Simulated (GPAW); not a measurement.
Ge:

```
CELL_PARAMETERS angstrom
4.05040 0.00000 0.00000
-2.02520 3.50775 0.00000
0.00000 0.00000 10.99336
ATOMIC_POSITIONS crystal
Ge 0.66667 0.33333 0.41485
Ge 0.33333 0.66667 0.91485
Ge 0.00000 0.00000 0.47745
Ge 0.00000 0.00000 0.97745
```

This isn't the form of Ge at room conditions, which is diamond.

```yaml
Program: GPAW 26.7.0
Task: relaxation of cell and atoms
Functional: PBEsol
Dispersion: D3(BJ)+ATM
Potentials_or_basis: PAW data sets generated in the run's folder for this functional
Cutoff: 600 eV
Basis: pw
k_mesh: 7 × 7 × 2
Occupations: fermi-dirac, width 0.05 eV
Spin: no spin polarisation
```

At the start: pressure -2.2 GPa; volume 39.05 Å³/atom.

Where does the relaxation end?

Over 30 steps the energy falls by 528.9 meV/atom and the volume is 18.81 Å³/atom (-51.8 %); space group P6_3/mmc (No. 194, to 0.05 Å).

Step by step:
| step | energy change (eV) | largest force (eV/Å) | pressure (GPa) | volume (Å³) |
| --- | --- | --- | --- | --- |
| 1 | 0.0000 | 0.1161 | -2.19 | 156.19 |
| 2 | -0.0128 | 0.0894 | -2.00 | 155.30 |
| 3 | -0.0622 | 0.1417 | -0.12 | 147.67 |
| 4 | -0.0647 | 0.1172 | -0.28 | 148.00 |
| 5 | -0.0756 | 0.0306 | -0.68 | 147.89 |
| 6 | -0.0980 | 0.1275 | -1.16 | 145.50 |
| 7 | -0.1466 | 0.3885 | -1.70 | 137.97 |
| 8 | -0.2016 | 0.5331 | -2.08 | 130.41 |
| 9 | -0.2898 | 0.4993 | -2.37 | 123.07 |
| 10 | -0.4235 | 0.4295 | -2.49 | 116.00 |
| 11 | -0.5843 | 0.3411 | -2.43 | 109.41 |
| 12 | -0.7716 | 0.1773 | -2.24 | 103.38 |
| 13 | -0.9836 | 0.0718 | -1.75 | 97.94 |
| 14 | -1.2376 | 0.3376 | -0.86 | 93.17 |
| 15 | -1.4702 | 0.3021 | -0.63 | 89.32 |
| 16 | -1.6199 | 0.3326 | -1.86 | 85.60 |
| 17 | -1.6538 | 0.3671 | -0.13 | 81.10 |
| 18 | -1.6692 | 0.3867 | -0.78 | 82.27 |
| 19 | -1.6758 | 0.4055 | -0.46 | 81.85 |
| 20 | -1.7001 | 0.4874 | 1.58 | 79.22 |
| 21 | -1.7123 | 0.4990 | 1.94 | 78.58 |
| 22 | -1.8945 | 0.6306 | 3.75 | 73.81 |
| 23 | -1.9746 | 0.1715 | 7.13 | 69.67 |
| 24 | -2.0402 | 0.3643 | 2.92 | 72.77 |
| 25 | -2.0634 | 0.0392 | 0.48 | 74.32 |
| 26 | -2.0789 | 0.1018 | 0.62 | 74.38 |
| 27 | -2.1032 | 0.1434 | 0.41 | 74.90 |
| 28 | -2.1010 | 0.0970 | 0.31 | 75.28 |
| 29 | -2.1141 | 0.0537 | 0.12 | 75.16 |
| 30 | -2.1157 | 0.0225 | 0.06 | 75.23 |

Final structure:
```
CELL_PARAMETERS angstrom
3.74639 0.00000 0.00000
-1.87320 3.24447 0.00000
0.00000 0.00000 6.18881
ATOMIC_POSITIONS crystal
Ge 0.66667 0.33333 0.32165
Ge 0.33333 0.66667 0.82165
Ge 0.00000 0.00000 0.57064
Ge 0.00000 0.00000 0.07064
```

Caveat: the real-space grid changes only in steps as the cell moves; the volume moved by over 15 % at a fixed basis, so the end points are rough; pairwise dispersion overbinds metals, which lowers pressure and volume.

Cost: the GPAW run behind this (4 atoms in its input) needed 8.8 min on one thread of Arm Neoverse V2. The host was shared with other jobs.
